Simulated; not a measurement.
# MgPd: what the functional changes

How much do pressure and electronic structure of MgPd hang on the functional? The cell is held and solved under LDA, PBEsol, r²SCAN. Some runs scale the volume too.

Program: an electronic-structure code. Level of theory: DFT, scalar-relativistic, functionals as named in each step. These are calculated values, not measurements.

1 further run of the same task is left out (it didn't finish). Runs told in other sessions of the task aren't counted.

### Step 1. The starting structure

Symmetry: Pm-3m, No. 221, cubic system. The conventional cell has a = 3.160 Å, b = 3.160 Å, c = 3.160 Å, α = 90.00°, β = 90.00°, γ = 90.00°. Around Mg (site symmetry m-3m) lie 8 Pd at 2.74 Å. Pd (site symmetry m-3m) is surrounded by 8 Mg at 2.74 Å.

Structure file:

```xyz
2
Lattice="3.1600 0.0000 0.0000 0.0000 3.1600 0.0000 0.0000 0.0000 3.1600" Properties=species:S:1:pos:R:3 pbc="T T T"
Mg    0.0000    0.0000    0.0000
Pd    1.5800    1.5800    1.5800
```

Atoms are numbered in the order of the input: Mg1, Pd2.

### Step 2. LDA, LAPW

Input file input.yaml:

```yaml
crystal:
  lattice:
    - [3.16, 0.0, 0.0]
    - [0.0, 3.16, 0.0]
    - [0.0, 0.0, 3.16]
  atoms:
    - { symbol: Mg, position: [0.0, 0.0, 0.0] }
    - { symbol: Pd, position: [0.5, 0.5, 0.5] }
kpoints:
  mp_grid: { grid: [12, 12, 12] }
  band_path:
    path:
      - [0.0, 0.0, 0.0]
      - [0.0, 0.5, 0.0]
      - [0.5, 0.5, 0.0]
      - [0.0, 0.0, 0.0]
      - [0.5, 0.5, 0.5]
      - [0.0, 0.5, 0.0]
      - [0.5, 0.5, 0.5]
      - [0.5, 0.5, 0.0]
    npoints: 5
scf:
  occupations: { method: fermi_dirac, width: 0.03 }
hamiltonian:
  xc: lda
  pseudopotentials: { kind: all_electron, lapw: { basis_error: 0.001 } }
output:
  forces: true
  stress: true
  eigenvalues: true
```

Run with:

```console
> dft run input.yaml --threads 1 --pin off --max-ram 2048MiB --backend cpu --events-out ev --progress --plain --runs-dir out
```

Output, cut to the lines that bear on the results:

```text
LAPW: plane waves up to 7.578 Å⁻¹, error target 1.0e-3 eV per atom; small_component_spin mean_spin; Mg in spheres of 1.235 Å, 10 of its electrons in bands, Dirac shells []; Pd in spheres of 1.501 Å, 18 of its electrons in bands, Dirac shells []
[...]
Pseudopotentials: kind: all_electron
Pseudopotential: Mg, LAPW, valence charge 10, Koelling and Harmon's equation, gaussian nucleus
Pseudopotential: Pd, LAPW, valence charge 18, Koelling and Harmon's equation, gaussian nucleus
Functional definition: SPW92
[...]
Crystal: 2 atoms, lattice volume = 31.554 Å³
Basis set: ecut = 218.81534650273147 eV, 251 PW (Γ), exchange–correlation at level 2
Bands: 18, of which v1, the nominal top of the filled ones, is band 14 counted from 1 (13 counted from 0)
Symmetry: 48 space group operations
Space group: Pm-3m (ITA 221), of the structure as read, at distance tolerance 3.2e-5 Å
k-points: 84 of 1728
[...]
SCF iter   1: F=—  HF=-142611.240954 eV  |F-HF|=—  |Δ(HF+E_count)|=         —  Δρ=5.14e-2  dr2=9.87e-1  ethr=3.52e-3  ⟨swp⟩=2.0  Hψ=10708  notcnv=0
[...]
the basis was enlarged: its passes take 167.9 KiB over the memory plan, 1 of 1 planned eigensolver slots
[...]
SCF iter   9: F=-142609.238695 eV  HF=-142609.238695 eV  |F-HF|=3.55e-9  |Δ(HF+E_count)|=   2.55e-8  Δρ=1.36e-6  dr2=9.37e-10  ethr=9.56e-11  ⟨swp⟩=2.0  Hψ=4205  notcnv=0
[...]
NSCF: frozen V_eff on 36 k-points
SCF converged after 9 iterations
Free energy (F): -142609.238695 eV
[...]
E sigma→0 (E₀):  -142609.237413 eV
Entropy (-TS):   -0.002565 eV (-1.282 meV/atom)
Fermi energy:    13.939538 eV
[...]
--- Forces (eV/Å), atoms counted from 1 ---
  atom   1  Mg    -0.00000000    -0.00000000    -0.00000000
  atom   2  Pd     0.00000000     0.00000000     0.00000000
[...]
--- Stress (GPa, compression-positive) ---
       -5.717700       0.000000       0.000000
        0.000000      -5.717700       0.000000
        0.000000       0.000000      -5.717700
  P = ⅓ Tr σ = -5.7177 GPa (-57.177 kbar)
--- Band table (eV; the first three rows and the last of 84) ---
  k-point 0: bands = ["-70.2792", "-60.3346", "-36.0702", "-36.0702", "-36.0702", "-27.7488", "-27.7488", "-27.7488", "6.3147", "9.9173", "9.9173", "11.9116", "11.9116", "11.9116", "20.9288", "20.9288", "20.9288", "23.8470"]
[...]
```

Wall time 16 s (1 thread of Arm Neoverse V1, shared host); peak memory 0.34 GiB.

Read from it: pressure -5.72 GPa; no gap.

### Step 3. LDA, PAW

Changes to input.yaml since step 2:

```diff
@@ -25,3 +25,3 @@
   xc: lda
-  pseudopotentials: { kind: all_electron, lapw: { basis_error: 0.001 } }
+  pseudopotentials: { kind: paw }
 output:
@@ -30 +30,2 @@
   eigenvalues: true
+  efg: { contact_densities: true }
```

Run with:

```console
> dft run input.yaml --threads 1 --pin off --max-ram 2048MiB --backend cpu --events-out ev --progress --plain --runs-dir out
```

Output, cut to the lines that bear on the results:

```text
Pd: output.efg is read without spin–orbit coupling, which moves field gradients at and beside such atoms by some per cent and up to a factor of two; PAW files take it under magnetization.noncollinear and magnetization.spin_orbit
[...]
Pseudopotentials: kind: paw
Pseudopotential: Mg, paw, valence charge 10, recommended cutoff 420 eV (normal)
Pseudopotential: Pd, paw, valence charge 18, recommended cutoff 420 eV (normal)
Functional definition: SPW92
[...]
Crystal: 2 atoms, lattice volume = 31.554 Å³
Basis set: ecut = 420 eV, 619 PW (Γ)
Bands: 18, of which v1, the nominal top of the filled ones, is band 14 counted from 1 (13 counted from 0)
Symmetry: 48 space group operations
Space group: Pm-3m (ITA 221), of the structure as read, at distance tolerance 3.2e-5 Å
k-points: 84 of 1728
[...]
  atom   1  Mg    -0.00000000     0.00000000     0.00000000
  atom   2  Pd     0.00000000    -0.00000000     0.00000000
[...]
--- Stress (GPa, compression-positive) ---
       -5.733921      -0.000000       0.000000
       -0.000000      -5.733921       0.000000
        0.000000       0.000000      -5.733921
  P = ⅓ Tr σ = -5.7339 GPa (-57.339 kbar)
--- PAW observables at the nuclei: V_zz in 10²¹ V/m², potentials from the cell's mean, atoms counted from 1 ---
  atom   1  Mg V_zz =    +0.000000   η = 0.0000   by run symmetry: forbidden
            electrostatic potential = -1107.683386 V   contact ρ = 7716.988434 e/Å³
  atom   2  Pd V_zz =    +0.000000   η = 0.0000   by run symmetry: forbidden
            electrostatic potential = -7247.998632 V   contact ρ = 862102.601350 e/Å³
--- Band table (eV; the first three rows and the last of 84) ---
  k-point 0: bands = ["-70.9191", "-60.9506", "-36.6968", "-36.6968", "-36.6968", "-28.3721", "-28.3721", "-28.3721", "5.7081", "9.3144", "9.3144", "11.3048", "11.3048", "11.3048", "20.3194", "20.3194", "20.3194", "23.2329"]
[...]
```

Run time: 4.9 s. Hardware: 1 thread of Arm Neoverse V1, shared host; peak memory 0.35 GiB.

In short: pressure -5.73 GPa; no gap.

### Step 4. LDA, LAPW, volume × 1.04

Input file input.yaml:

```yaml
crystal:
  lattice:
    - [3.2015837161, 0.0, 0.0]
    - [0.0, 3.2015837161, 0.0]
    - [0.0, 0.0, 3.2015837161]
  atoms:
    - { symbol: Mg, position: [0.0, 0.0, 0.0] }
    - { symbol: Pd, position: [0.5, 0.5, 0.5] }
kpoints:
  mp_grid: { grid: [12, 12, 12] }
scf:
  occupations: { method: fermi_dirac, width: 0.03 }
hamiltonian:
  xc: lda
  pseudopotentials: { kind: all_electron, lapw: { basis_error: 0.001 } }
output:
  forces: true
  stress: true
  eigenvalues: true
```

Run with:

```console
> dft run input.yaml --threads 1 --pin off --max-ram 2048MiB --backend cpu --events-out ev --progress --plain --runs-dir out
```

Output, cut to the lines that bear on the results:

```text
LAPW: plane waves up to 7.459 Å⁻¹, error target 1.0e-3 eV per atom; small_component_spin mean_spin; Mg in spheres of 1.250 Å, 10 of its electrons in bands, Dirac shells []; Pd in spheres of 1.522 Å, 18 of its electrons in bands, Dirac shells []
[...]
Pseudopotentials: kind: all_electron
Pseudopotential: Mg, LAPW, valence charge 10, Koelling and Harmon's equation, gaussian nucleus
Pseudopotential: Pd, LAPW, valence charge 18, Koelling and Harmon's equation, gaussian nucleus
Functional definition: SPW92
[...]
Crystal: 2 atoms, lattice volume = 32.817 Å³
Basis set: ecut = 211.9890985978761 eV, 251 PW (Γ), exchange–correlation at level 2
Bands: 18, of which v1, the nominal top of the filled ones, is band 14 counted from 1 (13 counted from 0)
Symmetry: 48 space group operations
Space group: Pm-3m (ITA 221), of the structure as read, at distance tolerance 3.2e-5 Å
k-points: 84 of 1728
[...]
SCF iter   9: F=-142609.180551 eV  HF=-142609.180551 eV  |F-HF|=5.85e-9  |Δ(HF+E_count)|=   3.60e-8  Δρ=1.66e-6  dr2=1.49e-9  ethr=1.37e-10  ⟨swp⟩=2.0  Hψ=4212  notcnv=0
[...]
SCF converged after 9 iterations
Free energy (F): -142609.180551 eV
[...]
E sigma→0 (E₀):  -142609.179163 eV
Entropy (-TS):   -0.002776 eV (-1.388 meV/atom)
Fermi energy:    13.246013 eV
[...]
--- Forces (eV/Å), atoms counted from 1 ---
  atom   1  Mg    -0.00000000     0.00000000    -0.00000000
  atom   2  Pd    -0.00000000    -0.00000000    -0.00000000
[...]
--- Stress (GPa, compression-positive) ---
       -8.910767      -0.000000      -0.000000
       -0.000000      -8.910767       0.000000
       -0.000000       0.000000      -8.910767
  P = ⅓ Tr σ = -8.9108 GPa (-89.108 kbar)
--- Band table (eV; the first three rows and the last of 84) ---
  k-point 0: bands = ["-70.8752", "-61.1002", "-36.6673", "-36.6673", "-36.6673", "-28.5146", "-28.5146", "-28.5146", "5.8396", "9.4198", "9.4198", "11.2864", "11.2864", "11.2864", "20.0619", "20.0619", "20.0619", "22.9602"]
[...]
```

It took 13 s on 1 thread of Arm Neoverse V1, shared host; peak memory 0.34 GiB.

In short: pressure -8.91 GPa; no gap.

### Step 5. LDA, PAW, volume × 1.04

Changes to input.yaml since step 4:

```diff
@@ -14,3 +14,3 @@
   xc: lda
-  pseudopotentials: { kind: all_electron, lapw: { basis_error: 0.001 } }
+  pseudopotentials: { kind: paw }
 output:
@@ -19 +19,2 @@
   eigenvalues: true
+  efg: { contact_densities: true }
```

Run with:

```console
> dft run input.yaml --threads 1 --pin off --max-ram 2048MiB --backend cpu --events-out ev --progress --plain --runs-dir out
```

Output, cut to the lines that bear on the results:

```text
Pd: output.efg is read without spin–orbit coupling, which moves field gradients at and beside such atoms by some per cent and up to a factor of two; PAW files take it under magnetization.noncollinear and magnetization.spin_orbit
[...]
Pseudopotentials: kind: paw
Pseudopotential: Mg, paw, valence charge 10, recommended cutoff 420 eV (normal)
Pseudopotential: Pd, paw, valence charge 18, recommended cutoff 420 eV (normal)
Functional definition: SPW92
[...]
Crystal: 2 atoms, lattice volume = 32.817 Å³
Basis set: ecut = 420 eV, 619 PW (Γ)
Bands: 18, of which v1, the nominal top of the filled ones, is band 14 counted from 1 (13 counted from 0)
Symmetry: 48 space group operations
Space group: Pm-3m (ITA 221), of the structure as read, at distance tolerance 3.2e-5 Å
k-points: 84 of 1728
[...]
  atom   1  Mg    -0.00000000     0.00000000    -0.00000000
  atom   2  Pd     0.00000000    -0.00000000    -0.00000000
[...]
--- Stress (GPa, compression-positive) ---
       -8.920848       0.000000      -0.000000
        0.000000      -8.920848       0.000000
        0.000000       0.000000      -8.920848
  P = ⅓ Tr σ = -8.9208 GPa (-89.208 kbar)
--- PAW observables at the nuclei: V_zz in 10²¹ V/m², potentials from the cell's mean, atoms counted from 1 ---
  atom   1  Mg V_zz =    -0.000000   η = 0.0000   by run symmetry: forbidden
            electrostatic potential = -1106.873103 V   contact ρ = 7716.821102 e/Å³
  atom   2  Pd V_zz =    +0.000000   η = 0.0000   by run symmetry: forbidden
            electrostatic potential = -7247.377049 V   contact ρ = 862099.543547 e/Å³
--- Band table (eV; the first three rows and the last of 84) ---
  k-point 0: bands = ["-71.4920", "-61.6939", "-37.2708", "-37.2708", "-37.2708", "-29.1158", "-29.1158", "-29.1158", "5.2562", "8.8398", "8.8398", "10.7028", "10.7028", "10.7028", "19.4758", "19.4758", "19.4758", "22.3696"]
[...]
```

Run time: 3.7 s. Hardware: 1 thread of Arm Neoverse V1, shared host; peak memory 0.34 GiB.

Read from it: pressure -8.92 GPa; no gap.

### Step 6. PBEsol, LAPW

Input file input.yaml:

```yaml
crystal:
  lattice:
    - [3.16, 0.0, 0.0]
    - [0.0, 3.16, 0.0]
    - [0.0, 0.0, 3.16]
  atoms:
    - { symbol: Mg, position: [0.0, 0.0, 0.0] }
    - { symbol: Pd, position: [0.5, 0.5, 0.5] }
kpoints:
  mp_grid: { grid: [12, 12, 12] }
  band_path:
    path:
      - [0.0, 0.0, 0.0]
      - [0.0, 0.5, 0.0]
      - [0.5, 0.5, 0.0]
      - [0.0, 0.0, 0.0]
      - [0.5, 0.5, 0.5]
      - [0.0, 0.5, 0.0]
      - [0.5, 0.5, 0.5]
      - [0.5, 0.5, 0.0]
    npoints: 5
scf:
  occupations: { method: fermi_dirac, width: 0.03 }
hamiltonian:
  xc: pbesol
  pseudopotentials: { kind: all_electron, lapw: { basis_error: 0.001 } }
output:
  forces: true
  stress: true
  eigenvalues: true
```

Run with:

```console
> dft run input.yaml --threads 1 --pin off --max-ram 2048MiB --backend cpu --events-out ev --progress --plain --runs-dir out
```

Output, cut to the lines that bear on the results:

```text
LAPW: plane waves up to 7.573 Å⁻¹, error target 1.0e-3 eV per atom; small_component_spin mean_spin; Mg in spheres of 1.234 Å, 10 of its electrons in bands, Dirac shells []; Pd in spheres of 1.502 Å, 18 of its electrons in bands, Dirac shells []
[...]
Pseudopotentials: kind: all_electron
Pseudopotential: Mg, LAPW, valence charge 10, Koelling and Harmon's equation, gaussian nucleus
Pseudopotential: Pd, LAPW, valence charge 18, Koelling and Harmon's equation, gaussian nucleus
Functional definition: PBEsol
[...]
Crystal: 2 atoms, lattice volume = 31.554 Å³
Basis set: ecut = 218.51195649837268 eV, 251 PW (Γ), exchange–correlation at level 2
Bands: 18, of which v1, the nominal top of the filled ones, is band 14 counted from 1 (13 counted from 0)
Symmetry: 48 space group operations
Space group: Pm-3m (ITA 221), of the structure as read, at distance tolerance 3.2e-5 Å
k-points: 84 of 1728
[...]
SCF iter   8: F=-142681.539007 eV  HF=-142681.539007 eV  |F-HF|=7.85e-8  |Δ(HF+E_count)|=   5.11e-7  Δρ=6.38e-6  dr2=2.00e-8  ethr=1.62e-9  ⟨swp⟩=2.0  Hψ=4203  notcnv=0
[...]
NSCF: frozen V_eff on 36 k-points
SCF converged after 8 iterations
Free energy (F): -142681.539007 eV
[...]
E sigma→0 (E₀):  -142681.537753 eV
Entropy (-TS):   -0.002508 eV (-1.254 meV/atom)
Fermi energy:    14.119430 eV
[...]
--- Forces (eV/Å), atoms counted from 1 ---
  atom   1  Mg    -0.00000000     0.00000000     0.00000000
  atom   2  Pd     0.00000000    -0.00000000    -0.00000000
[...]
--- Stress (GPa, compression-positive) ---
       -1.796819       0.000000       0.000000
        0.000000      -1.796819       0.000000
        0.000000       0.000000      -1.796819
  P = ⅓ Tr σ = -1.7968 GPa (-17.968 kbar)
--- Band table (eV; the first three rows and the last of 84) ---
  k-point 0: bands = ["-70.2062", "-60.4982", "-35.9519", "-35.9519", "-35.9519", "-27.4421", "-27.4421", "-27.4421", "6.4991", "10.0972", "10.0972", "12.0934", "12.0934", "12.0934", "21.1638", "21.1638", "21.1638", "23.9634"]
[...]
```

Run time: 15 s. Hardware: 1 thread of Arm Neoverse V1, shared host; peak memory 0.34 GiB.

Result: pressure -1.80 GPa; no gap.

### Step 7. PBEsol, PAW

Changes to input.yaml since step 6:

```diff
@@ -25,3 +25,3 @@
   xc: pbesol
-  pseudopotentials: { kind: all_electron, lapw: { basis_error: 0.001 } }
+  pseudopotentials: { kind: paw }
 output:
@@ -30 +30,2 @@
   eigenvalues: true
+  efg: { contact_densities: true }
```

Run with:

```console
> dft run input.yaml --threads 1 --pin off --max-ram 2048MiB --backend cpu --events-out ev --progress --plain --runs-dir out
```

Output, cut to the lines that bear on the results:

```text
Pd: output.efg is read without spin–orbit coupling, which moves field gradients at and beside such atoms by some per cent and up to a factor of two; PAW files take it under magnetization.noncollinear and magnetization.spin_orbit
[...]
Pseudopotentials: kind: paw
Pseudopotential: Mg, paw, valence charge 10, recommended cutoff 420 eV (normal)
Pseudopotential: Pd, paw, valence charge 18, recommended cutoff 420 eV (normal)
Functional definition: PBEsol
[...]
Crystal: 2 atoms, lattice volume = 31.554 Å³
Basis set: ecut = 420 eV, 619 PW (Γ), exchange–correlation on 48×48×48 points (8 copies of the dense FFT grid, shifted against one another)
Bands: 18, of which v1, the nominal top of the filled ones, is band 14 counted from 1 (13 counted from 0)
Symmetry: 48 space group operations
Space group: Pm-3m (ITA 221), of the structure as read, at distance tolerance 3.2e-5 Å
k-points: 84 of 1728
[...]
  atom   1  Mg    -0.00000000    -0.00000000    -0.00000000
  atom   2  Pd     0.00000000    -0.00000000     0.00000000
[...]
--- Stress (GPa, compression-positive) ---
       -1.771331       0.000000       0.000000
        0.000000      -1.771331       0.000000
        0.000000       0.000000      -1.771331
  P = ⅓ Tr σ = -1.7713 GPa (-17.713 kbar)
--- PAW observables at the nuclei: V_zz in 10²¹ V/m², potentials from the cell's mean, atoms counted from 1 ---
  atom   1  Mg V_zz =    -0.000000   η = 0.0000   by run symmetry: forbidden
            electrostatic potential = -1108.235741 V   contact ρ = 7765.359688 e/Å³
  atom   2  Pd V_zz =    -0.000000   η = 0.0000   by run symmetry: forbidden
            electrostatic potential = -7247.891330 V   contact ρ = 864350.234088 e/Å³
--- Band table (eV; the first three rows and the last of 84) ---
  k-point 0: bands = ["-70.8186", "-61.0665", "-36.5602", "-36.5602", "-36.5602", "-28.0040", "-28.0040", "-28.0040", "5.8976", "9.4984", "9.4984", "11.4926", "11.4926", "11.4926", "20.5648", "20.5648", "20.5648", "23.3749"]
[...]
```

Wall time 4.9 s (1 thread of Arm Neoverse V1, shared host); peak memory 0.35 GiB.

Result: pressure -1.77 GPa; no gap.

### Step 8. r²SCAN, LAPW

Changes to input.yaml since step 7:

```diff
@@ -24,4 +24,4 @@
 hamiltonian:
-  xc: pbesol
-  pseudopotentials: { kind: paw }
+  xc: r2scan
+  pseudopotentials: { kind: all_electron, lapw: { basis_error: 0.001 } }
 output:
@@ -30,2 +30 @@
   eigenvalues: true
-  efg: { contact_densities: true }
```

Run with:

```console
> dft run input.yaml --threads 1 --pin off --max-ram 2048MiB --backend cpu --events-out ev --progress --plain --runs-dir out
```

Output, cut to the lines that bear on the results:

```text
LAPW: plane waves up to 7.572 Å⁻¹, error target 1.0e-3 eV per atom; small_component_spin mean_spin; Mg in spheres of 1.234 Å, 10 of its electrons in bands, Dirac shells []; Pd in spheres of 1.502 Å, 18 of its electrons in bands, Dirac shells []
[...]
Pseudopotentials: kind: all_electron
Pseudopotential: Mg, LAPW, valence charge 10, Koelling and Harmon's equation, gaussian nucleus
Pseudopotential: Pd, LAPW, valence charge 18, Koelling and Harmon's equation, gaussian nucleus
Functional definition: r2SCAN
[...]
Crystal: 2 atoms, lattice volume = 31.554 Å³
Basis set: ecut = 218.44975257089547 eV, 251 PW (Γ), exchange–correlation at level 3
Bands: 18, of which v1, the nominal top of the filled ones, is band 14 counted from 1 (13 counted from 0)
Symmetry: 48 space group operations
Space group: Pm-3m (ITA 221), of the structure as read, at distance tolerance 3.2e-5 Å
k-points: 84 of 1728
[...]
NSCF: frozen V_eff on 36 k-points
SCF converged after 8 iterations
Free energy (F): -142781.782408 eV
[...]
E sigma→0 (E₀):  -142781.781246 eV
Entropy (-TS):   -0.002326 eV (-1.163 meV/atom)
Fermi energy:    14.152437 eV
[...]
--- Forces (eV/Å), atoms counted from 1 ---
  atom   1  Mg    -0.00000000     0.00000000     0.00000000
  atom   2  Pd     0.00000000     0.00000000     0.00000000
[...]
--- Stress (GPa, compression-positive) ---
       -0.685200      -0.000000       0.000000
       -0.000000      -0.685200       0.000000
        0.000000       0.000000      -0.685200
  P = ⅓ Tr σ = -0.6852 GPa (-6.852 kbar)
--- Band table (eV; the first three rows and the last of 84) ---
  k-point 0: bands = ["-72.6947", "-63.9669", "-37.5840", "-37.5840", "-37.5840", "-29.0750", "-29.0750", "-29.0750", "6.1953", "9.9171", "9.9171", "11.9563", "11.9563", "11.9563", "21.7235", "21.7235", "21.7235", "24.4027"]
[...]
```

Run time: 18 s. Hardware: 1 thread of Arm Neoverse V1, shared host; peak memory 0.41 GiB.

In short: pressure -0.69 GPa; no gap.

### Step 9. r²SCAN, PAW

Changes to input.yaml since step 8:

```diff
@@ -25,3 +25,3 @@
   xc: r2scan
-  pseudopotentials: { kind: all_electron, lapw: { basis_error: 0.001 } }
+  pseudopotentials: { kind: paw }
 output:
@@ -30 +30,2 @@
   eigenvalues: true
+  efg: { contact_densities: true }
```

Run with:

```console
> dft run input.yaml --threads 1 --pin off --max-ram 2048MiB --backend cpu --events-out ev --progress --plain --runs-dir out
```

Output, cut to the lines that bear on the results:

```text
Pd: output.efg is read without spin–orbit coupling, which moves field gradients at and beside such atoms by some per cent and up to a factor of two; PAW files take it under magnetization.noncollinear and magnetization.spin_orbit
[...]
Pseudopotentials: kind: paw
Pseudopotential: Mg, paw, valence charge 10, recommended cutoff 500 eV (meta_gga)
Pseudopotential: Pd, paw, valence charge 18, recommended cutoff 500 eV (meta_gga)
Functional definition: r2SCAN
[...]
Crystal: 2 atoms, lattice volume = 31.554 Å³
Basis set: ecut = 500 eV, 799 PW (Γ), exchange–correlation on 96×96×96 points (64 copies of the dense FFT grid, shifted against one another)
Bands: 18, of which v1, the nominal top of the filled ones, is band 14 counted from 1 (13 counted from 0)
Symmetry: 48 space group operations
Space group: Pm-3m (ITA 221), of the structure as read, at distance tolerance 3.2e-5 Å
k-points: 84 of 1728
[...]
  atom   1  Mg    -0.00000000     0.00000000     0.00000000
  atom   2  Pd     0.00000000     0.00000000     0.00000000
[...]
--- Stress (GPa, compression-positive) ---
       -0.624573      -0.000000      -0.000000
        0.000000      -0.624573       0.000000
        0.000000       0.000000      -0.624573
  P = ⅓ Tr σ = -0.6246 GPa (-6.246 kbar)
--- PAW observables at the nuclei: V_zz in 10²¹ V/m², potentials from the cell's mean, atoms counted from 1 ---
  atom   1  Mg V_zz =    -0.000000   η = 0.0000   by run symmetry: forbidden
            electrostatic potential = -1109.240487 V   contact ρ = 7785.182002 e/Å³
  atom   2  Pd V_zz =    -0.000000   η = 0.0000   by run symmetry: forbidden
            electrostatic potential = -7247.594050 V   contact ρ = 865074.102875 e/Å³
--- Band table (eV; the first three rows and the last of 84) ---
  k-point 0: bands = ["-73.3057", "-64.4396", "-38.1896", "-38.1896", "-38.1896", "-29.5367", "-29.5367", "-29.5367", "5.5967", "9.3189", "9.3189", "11.3577", "11.3577", "11.3577", "21.1234", "21.1234", "21.1234", "23.7905"]
[...]
```

Run time: 9.9 s. Hardware: 1 thread of Arm Neoverse V1, shared host; peak memory 0.4 GiB.

This run gives: pressure -0.62 GPa; no gap.

[end of part 1 of 2]
